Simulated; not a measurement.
A run of the program:

Contents of input.yaml:

```yaml
crystal:
  lattice:
    - [3.8414080139, 0.0, 0.0]
    - [0.0, 3.86271575, 0.0]
    - [-1.8189421445, 0.0, 6.5289594201]
  atoms:
    - { symbol: Ta, position: [0.35046927, 0.0, 0.20868547] }
    - { symbol: Ta, position: [0.64953073, 0.0, 0.79131453] }
    - { symbol: O, position: [0.5, 0.0, 0.5] }
    - { symbol: O, position: [0.81023943, 0.0, 0.12937875] }
    - { symbol: O, position: [0.18976057, 0.0, 0.87062125] }
    - { symbol: O, position: [0.3378757, 0.5, 0.20167071] }
    - { symbol: O, position: [0.6621243, 0.5, 0.79832929] }
hamiltonian:
  xc: r2scan
  pseudopotentials: { kind: paw }
  hubbard: { sites: [{ species: Ta, l: d, u_eff: 6.2 }] }
kpoints:
  mp_grid: { grid: [7, 7, 4] }
scf:
  occupations: { method: fermi_dirac, width: 0.05 }
output:
  forces: true
  stress: true
  eigenvalues: true
relax:
  f_tol: 0.01
  max_steps: 40
  cell: { stress_tol: 0.05 }
```

Potentials or basis: built-in PAW.

The run is started by

```sh
$ dft run input.yaml --threads 4 --pin off --max-ram 11264MiB --backend cpu --events-out ev --progress --plain --runs-dir out
```

Hardware: 4 threads of Arm Neoverse V2 (shared host).

How long does it take, and how much memory?

Run time: 43 s on 4 threads of Arm Neoverse V2, with other jobs on the host, peak memory 0.89 GiB. Counts: scf iterations 43, plane waves 2479, k points 60, bands 35, ion steps 7.
